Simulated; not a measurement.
# Electric field gradients in Ta₅N₆

The cell is a COD entry, its atoms then relaxed with PBE in this cell.

Space group P6_3/mcm (No. 193); a = 5.1760, c = 10.3530 Å, γ = 120.00°.

| site | Wyckoff | site symmetry | x | y | z |
| --- | --- | --- | --- | --- | --- |
| Ta1 | 4d | 3.2 | 0.3333 | 0.6667 | 0.0000 |
| Ta5 | 6g | m2m | 0.3248 | 0.0000 | 0.2500 |
| N | 12k | ..m | 0.3377 | 0.0000 | 0.6215 |

One atom of each set is listed.

All values are calculated (DFT, PBE, plane waves and PAW (field gradients read without the response of the frozen cores, which leaves them typically 4 to 6 % off), with spin–orbit coupling, 420 eV cutoff, Γ-centred 8×8×4 k-points, Fermi–Dirac smearing 0.05 eV), not measured.

Conventions: |V_zz| ≥ |V_yy| ≥ |V_xx|, η = (V_xx − V_yy)/V_zz, C_Q = eQV_zz/h. ν_Q = 3|C_Q|/[2I(2I − 1)].

Ta-181: I = 7/2, Q = 3170 mb; ¹⁴N: I = 1, Q = 20.44 mb. Q values from Pyykkö, Mol. Phys. 116, 1328 (2018).

Q: What field gradients does the calculation give at each kind of site?

A: 

```json
{"site": "Ta1", "atoms": "4", "first shell": "6 N at 2.13 Å", "C_Q (MHz)": "-71.2", "η": "0.00", "ν_Q (MHz)": "5.09"}
{"site": "Ta5", "atoms": "6", "first shell": "6 N at 2.17–2.20 Å", "C_Q (MHz)": "-650", "η": "0.11", "ν_Q (MHz)": "46.4"}
{"site": "N", "atoms": "12", "first shell": "5 Ta at 2.13–2.20 Å", "C_Q (MHz)": "-0.362", "η": "0.96", "ν_Q (MHz)": "0.543"}
```

An axis of threefold or higher order runs through Ta1, so V_zz lies along it and η is zero.

At this cell the PBE pressure is 7 GPa, so with PBE the cell would grow if it were relaxed. With no gap above 0.1 eV, as in a metal, the gradients converge slowly in k; expect changes of a tenth or more on a denser mesh. Where η is near 1 the sign of V_zz means little.

Hardware: 1 thread of Intel Xeon Platinum 8259CL CPU @ 2.50GHz (Skylake/Cascade Lake) (x86_64; 8 cores open to the job, memory cap 3.0 GiB, no GPU), a shared host with a load of 0.3 a core. Wall time 10 min, CPU time 10 min, peak memory 2.5 GiB.
